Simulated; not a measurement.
**Calculated gradients around a point defect for KCl with a Cl vacancy**

Defect: a Cl vacancy, cell charge +1, 53 atoms; a supercell of KCl (rock salt type, Fm-3m) built from a COD entry, with all atoms left at the host's positions.

Space group Fm-3m (No. 225); a = 18.8788 Å.

| site | Wyckoff | site symmetry | x | y | z |
| --- | --- | --- | --- | --- | --- |
| K1 | 32f | .3m | 0.3333 | 0.8333 | 0.8333 |
| K2 | 24e | 4m.m | 0.5000 | 0.0000 | 0.8333 |
| K6 | 48h | m.m2 | 0.8333 | 0.1667 | 0.0000 |
| K27 | 4a | m-3m | 0.0000 | 0.5000 | 0.5000 |
| Cl28 | 48i | m.m2 | 0.6667 | 0.1667 | 0.0000 |
| Cl31 | 32f | .3m | 0.8333 | 0.1667 | 0.1667 |
| Cl41 | 24e | 4m.m | 0.0000 | 0.5000 | 0.3333 |

One atom of each set is listed; the run and its k-mesh use a cell of 53 atoms with edges of 13.35, 13.35, 13.35 Å.

The vacancy sits at fractional position (0.5000, 0.0000, 0.0000).

The numbers come from a DFT calculation (PBE, plane waves and PAW, scalar-relativistic, 420 eV cutoff, Γ-centred 2×2×2 k-points, Fermi–Dirac smearing 0.01 eV, cell charge +1).

Conventions: |V_zz| ≥ |V_yy| ≥ |V_xx|, η = (V_xx − V_yy)/V_zz, C_Q = eQV_zz/h.

Moments used: Q(39K) = 60.30 mb; Q(35Cl) = -81.12 mb.

Problem. What gradients do the nuclei at and around the defect feel?

Solution. The run is not spin-polarised.

```
site  atoms alike  distance (Å)  V_zz (10²¹ V/m²)     η  C_Q (MHz)
  K2            6          3.15              2.63  0.00       3.83
Cl28           12          4.45              1.32  0.11      -2.60
  K1            8          5.45             0.054  0.00      0.079
Cl41            6          6.29              0.47  0.00     -0.913
  K6           12          7.04             -0.17  0.04     -0.247
Cl31            8          7.71             -0.19  0.00      0.382
 K27            1          9.44              0.00     –          0
```

In the pure host every site is cubic and has no gradient, so all of these come from the defect and its images.

The defect repeats with the cell of 53 atoms, so it feels its images. K6, Cl31 and K27 lie about as near to a second image as to the first, so V_zz and η there (zeros too) aren't those beside a lone defect. A uniform background compensates the cell's charge. The neighbours have not yet relaxed around the defect (largest force 0.49 eV/Å), and relaxing can change the values around it severalfold.

The run behind this (53 atoms in its input) took 72 s of wall time on 4 threads of Arm Neoverse N1, with a peak memory of 5.7 GiB. Launch command: `dft run input.yaml --threads 4 --pin off --max-ram 8192MiB --backend cpu --events-out ev --progress --plain --runs-dir out`. The machine was shared with other jobs. The program was a development build.
